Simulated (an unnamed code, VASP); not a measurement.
# Be36H (interstitial H in hcp Be, hop from a tetrahedral to the next octahedral site) in two plane-wave programs, part 2 of 2

Wanted: the spread between two codes on one cell, functional and k mesh. The unnamed-code run is a path of several images between two structures; VASP solves one of them, and the two are compared there.

VASP 6.6.1 and the unnamed code.

So far: Starting point; the unnamed code: path of images, PBE.

**3. VASP: single point, PBE**

Level of this step: VASP Kohn-Sham DFT of a periodic cell, PBE, VASP PAW PBE potentials, recommended; plane waves and PAW (Be, H) (VASP).

The same cell, functional, mesh and smearing now go to VASP, with its own data sets.

Lines of VASP's logs that name or quote its potential files are left out.

INCAR

```
SYSTEM = Be36H
  ALGO = Normal
  EDIFF = 1E-6
  ENCUT = 520
  GGA = PE
  ISIF = 2
  ISMEAR = -1
  LASPH = .TRUE.
  LCHARG = .FALSE.
  LREAL = Auto
  LWAVE = .FALSE.
  NBANDS = 60
  NELM = 100
  PREC = Accurate
  SIGMA = 0.05
```

POSCAR

```
Be36H
1.0
    6.7867148200      0.0000000000      0.0000000000
   -3.3933574100      5.8774674500      0.0000000000
    0.0000000000      0.0000000000      7.1346091900
Be H
36 1
Direct
    0.1121757599      0.2225948525      0.1261521095
    0.2215391750      0.1097450569      0.3764249629
    0.1109738365      0.2214629024      0.6265733526
    0.2220638057      0.1107943184      0.8765032300
    0.1121757494      0.5562475722      0.1261521095
    0.1980907779      0.4323787450      0.3746976083
    0.1109737996      0.5561776442      0.6265733526
    0.2223516713      0.4445091397      0.8753101724
    0.1111111930      0.8888889721      0.1273394205
    0.2215392508      0.7784607978      0.3764249629
    0.1111111930      0.8888889721      0.6258183008
    0.2220638093      0.7779362521      0.8765032300
    0.4437523856      0.2225948525      0.1261521095
    0.5524392100      0.1095529674      0.3766926721
    0.4438225063      0.2214629024      0.6265733526
    0.5566534590      0.1116599974      0.8764349712
    0.4444444503      0.5555556075      0.1209945741
    0.5676212601      0.4323787450      0.3746976083
    0.4444444503      0.5555556075      0.6258729639
    0.5554909088      0.4445091397      0.8753101724
    0.4437523901      0.8878242278      0.1261521095
    0.5676212277      0.8019091624      0.3746976083
    0.4438225241      0.8890262761      0.6265733526
    0.5554908330      0.7776483730      0.8753101724
    0.7777778550      0.2222222430      0.1297614172
    0.8904470770      0.1095529674      0.3766926721
    0.7777778550      0.2222222430      0.6239694259
    0.8883398580      0.1116599974      0.8764349712
    0.7774051159      0.5562475722      0.1261521095
    0.8904471306      0.4475607942      0.3766926721
    0.7785371377      0.5561776442      0.6265733526
    0.8883400156      0.4433465642      0.8764349712
    0.7774051308      0.8878242278      0.1261521095
    0.8902548400      0.7784607978      0.3764249629
    0.7785371924      0.8890262761      0.6265733526
    0.8892057359      0.7779362521      0.8765032300
    0.4444444503      0.5555556075      0.3992005622
```

KPOINTS

```
k-points
0
G
  5 5 4
  0 0 0
```

PAW data sets: Be and H (PBE family, release 64).

Run with:

```console
$ mpirun -np 1 vasp_std > vasp.out
```

Numbers of over 12 decimals in the logs are rounded to 6 here.

Output:

```text
[banner, memory and clock lines left out]
POSCAR found type information on POSCAR BeH
[...]
LDA part: xc-table for (Slater+PW92), standard interpolation
 POSCAR, INCAR and KPOINTS ok, starting setup
[...]
entering main loop
N       E                     dE             d eps       ncg     rms          rms(c)
DAV:   1     0.922977184957E+02    0.92298E+02   -0.28485E+04  2040   0.104E+03
DAV:   2    -0.127108448572E+03   -0.21941E+03   -0.20490E+03  2672   0.188E+02
DAV:   3    -0.138401243127E+03   -0.11293E+02   -0.10943E+02  2528   0.356E+01
DAV:   4    -0.138586760013E+03   -0.18552E+00   -0.18464E+00  2564   0.540E+00
[...]
DAV:  11    -0.137227064744E+03   -0.15739E-05   -0.11243E-05  2380   0.109E-02    0.378E-03
DAV:  12    -0.137227068552E+03   -0.38082E-05   -0.21857E-06  1960   0.506E-03    0.109E-03
DAV:  13    -0.137227069453E+03   -0.90036E-06   -0.13945E-07  1396   0.165E-03
   1 F= -.13722707E+03 E0= -.13721284E+03  d E =-.284521E-01
```

From OUTCAR (step 3):

```text
 POSITION                                       TOTAL-FORCE (eV/Angst)
 -----------------------------------------------------------------------------------
      0.00596      1.30829      0.90005        -0.001374     -0.001465     -0.000396
      1.13112      0.64502      2.68564         0.000000     -0.000828     -0.001103
      0.00164      1.30164      4.47036        -0.000103      0.000368      0.000222
      1.13112      0.65119      6.25351         0.000000     -0.001802      0.001839
     -1.12624      3.26933      0.90005        -0.001956     -0.000457     -0.000396
     -0.12283      2.54129      2.67332        -0.002515     -0.001452      0.000058
     -1.13416      3.26892      4.47036         0.000267     -0.000273      0.000222
      0.00066      2.61259      6.24500        -0.001759     -0.001015     -0.004071
     -2.26224      5.22442      0.90852         0.000000     -0.000000     -0.000412
     -1.13807      4.57538      2.68564        -0.000717      0.000414     -0.001103
     -2.26224      5.22442      4.46497         0.000000     -0.000000      0.000764
     -1.13273      4.57229      6.25351        -0.001561      0.000901      0.001839
      2.25628      1.30829      0.90005         0.001374     -0.001465     -0.000396
      3.37749      0.64389      2.68756         0.002945      0.001700     -0.000013
[...]
-----------------------------------------------------------------------------------
    total drift:                                0.000030     -0.000023     -0.001522

  FREE ENERGIE OF THE ION-ELECTRON SYSTEM (eV)
  ---------------------------------------------------
  free  energy   TOTEN  =      -137.2270694526 eV

  energy  without entropy=     -137.1986173622  energy(sigma->0) =     -137.21284341
```

This run has no spin polarisation. Its electron count is odd, so without a moment it is a metal by construction.

**4. Differences**

Known differences besides the potentials themselves: the cutoff is 420 eV in the unnamed code and 520 eV in VASP (PREC = Accurate, projectors in real space). Total energies have different zeros and are not compared.

The largest component of a force difference here is 5 meV/Å.

**5. Outcome**

```json
{
  "r.m.s. force difference (single point, PBE)": "0.73 meV/Å"
}
```

In words: The r.m.s. force difference is 0.73 meV/Å (single point, PBE), within the 12 meV/Å picked in this series as the mark of a large difference. How closely two codes agree says nothing of how well the functional describes the real material.

[Lines on the potential files, build, host, timing and source positions are cut from VASP's logs without a mark.]

[Logs are printed without paths, hosts, clocks, repeated set-up lines and the standing remarks that a program may print on its own settings, such as how far it seeks lower states.]

[Hosts, paths, dates, database ids (printed as entryN), source tags and the programs' standing remarks are cut or masked in the printed files.]

[VASP runs that did not converge can be left out without a line of their own.]
